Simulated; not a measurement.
**Trial structures of BiTe3: starts and ends**

The calculation used DFT PBE, scalar-relativistic, plane waves, PAW. All cells share a 420 eV cutoff and Γ-centred k meshes spaced at most about 0.3 Å⁻¹ (about 0.25 or finer for metals, 2π included). No spin polarisation in the final relaxations.

Each guess was relaxed in cell and atoms at zero pressure, within the symmetry of its start. Temperature and zero-point effects are left out. Coordination counts Te atoms around Bi (those within 1.25 times the shortest such distance or 1.15 times the sum of covalent radii; a plus sign parts nearer from farther groups).

| guess | made from | start group | V start (Å³/atom) | end group | V end (Å³/atom) | coordination at the end | gap on mesh (eV) | E over the lowest end (meV/atom) |
| --- | --- | --- | --- | --- | --- | --- | --- | --- |
| 1 | random cell | P4mm | 40.8 | P4mm | 40.5 | Bi 4+1 | 0 | 133 |
| 2 | a Materials Project cell | R3m | 33.5 | R3m | 33.4 | Bi 6 | 0 | 0 |
| 3 | random cell | P-6m2 | 40.7 | P-6m2 | 53.4 | Bi 5 | 0 | 354 |
| 4 | random cell | P6/mmm | 40.5 | ? | ? | ? | ? | ? |

Guess 4 as it starts:

Space group P6/mmm (No. 191). a = 4.420 Å, b = 4.420 Å, c = 9.579 Å, α = 90.00°, β = 90.00°, γ = 120.00°
```
atom  site  symmetry       x       y       z
  Bi    1a     6/mmm  0.0000  0.0000  0.0000
  Te    1b     6/mmm  0.0000  0.0000  0.5000
  Te    2d      -6m2  0.3333  0.6667  0.5000
```

Q: Fill in the missing row: what does this guess relax into, and where does it rank?

A: It ends in space group P6/mmm (No. 191), with a = 5.639 Å, c = 5.953 Å, 41.0 Å³/atom and no gap. It lies 0.57 eV/atom over the lowest end, above guess 3 and so the highest of the set. Counting Te atoms around Bi, this end has Bi 2 and the lowest (guess 2) has Bi 6.

Space group P6/mmm (No. 191). a = 5.639 Å, b = 5.639 Å, c = 5.953 Å, α = 90.00°, β = 90.00°, γ = 120.00°
| atom | site | symmetry | x | y | z |
| --- | --- | --- | --- | --- | --- |
| Bi | 1a | 6/mmm | 0.0000 | 0.0000 | 0.0000 |
| Te | 1b | 6/mmm | 0.0000 | 0.0000 | 0.5000 |
| Te | 2d | -6m2 | 0.3333 | 0.6667 | 0.5000 |

Energies over the elements count from the elements' standard structures at the same level, with no fitted energy shifts.

Q: Is the lowest end bound against the elements?

A: No: its formation energy is +0.05 eV/atom. It can't be a ground state, since the elements alone are lower.

Weakly bound directions are ill-defined at this level, which has no dispersion term (P4mm), and this can change margins and order among such cells. Spin–orbit coupling, which can matter for Bi and Te, is left out. In R3m, P4mm, P-6m2, P6/mmm an odd number of electrons in the primitive cell allows no gap without spin; a larger cell or a magnetic state could open one. A magnetic state wasn't ruled out in cells without spin, among them R3m, P4mm, P-6m2, P6/mmm. The reference form of Te is held partly by dispersion forces, which this level lacks. Cells relaxed within their symmetry can be saddle points. Some structure types and database cells were kept out of the candidates from the start, so a known form may be missing.

The six-coordinate R3m cell is both the lowest in energy and the densest, while the P6/mmm cell, with only two Te neighbours around Bi, is the highest. Between these extremes neither coordination number nor volume gives a full ranking: guesses 1 and 3 both have five neighbours if the farther one is counted, yet differ widely in energy, and guess 4 is denser than guess 3 but lies above it.

The extremes fit p-bonding: six neighbours can engage all three Bi 6p orbitals, whereas a linear Te–Bi–Te arrangement uses mainly the one along its axis. In guess 4 symmetry fixes every atomic position, so only the cell lengths could respond. The Te net widened and the layers moved closer, but Bi could not move off-centre to gain neighbours. This probably accounts for much of its high energy.

The positive formation energy of the lowest end fits the known preference for Bi2Te3, in which Bi(III) and telluride balance in charge. Decomposition into that compound and Te would be the stricter test of stability.

Cost: 4 of the runs behind this (PBE cell relaxation; inputs of 4 atoms) needed 88 s to 8.3 min of wall time each, on one thread of Intel Xeon Platinum 8488C (Sapphire Rapids). Launch command: `dft run input.yaml --threads 1 --pin off --max-ram 2560MiB --backend cpu --events-out ev --progress --plain --runs-dir out`. The hosts were shared with other jobs. The program was a development build.
